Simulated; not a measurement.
Relaxing InPd₃

These are results of DFT PBE, scalar-relativistic, plane waves, PAW, not measurements. Cutoff 420 eV, Γ-centred k mesh, Gaussian smearing, no spin polarisation in the final step.

The start is a database structure of InPd₃, space group I4/mmm (No. 139).

```yaml
crystal:
  lattice:
    - [-2.06615, 2.06615, 3.75950]
    - [2.06615, -2.06615, 3.75950]
    - [2.06615, 2.06615, -3.75950]
  atoms:
    - { symbol: In, position: [0.00000, 0.00000, 0.00000] }
    - { symbol: Pd, position: [0.75000, 0.25000, 0.50000] }
    - { symbol: Pd, position: [0.25000, 0.75000, 0.50000] }
    - { symbol: Pd, position: [0.50000, 0.50000, 0.00000] }
```

Steps on the 16×16×16 mesh (4 atoms). 4 of 7 steps are shown, and the free energy counts from the last. Trial steps that were taken back and renewals of the plane-wave basis can be among the rows.

| step | ΔF (meV/atom) | V (Å³/atom) | P (GPa) |
| --- | --- | --- | --- |
| 1 | 5.0 | 16.05 | 3.96 |
| 2 | 6.8 | 16.97 | -3.94 |
| 3 | 0.2 | 16.50 | -0.24 |
| 7 | 0.0 | 16.46 | 0.02 |

A final relaxation ran on a 16×16×16 mesh. The relaxed crystal, I4/mmm (No. 139):

```
In Pd
1.0
    -2.08232    2.08232    3.79705
     2.08232   -2.08232    3.79705
     2.08232    2.08232   -3.79705
In Pd
1 3
Direct
  0.00000 0.00000 0.00000
  0.75000 0.25000 0.50000
  0.25000 0.75000 0.50000
  0.50000 0.50000 0.00000
```

```json
{"Volume per atom": "16.46 Å³", "Density": "10.94 g/cm³", "Energy over the elements": "-0.44 eV/atom", "Gap on the 16×16×16 mesh": "0 eV (a metal)"}
```

Energies over the elements count from the elements' standard structures at the same level, with no empirical corrections.

The final run used a 16×16×16 mesh on its 4-atom cell and 0.10 eV smearing. For metals, differences of a few meV/atom aren't resolved.

Symmetry constrained the relaxation, so the result can be a saddle point.

Cost: 2 runs of about 5.3 core-minutes in all, on Arm Neoverse V2 (shared hosts).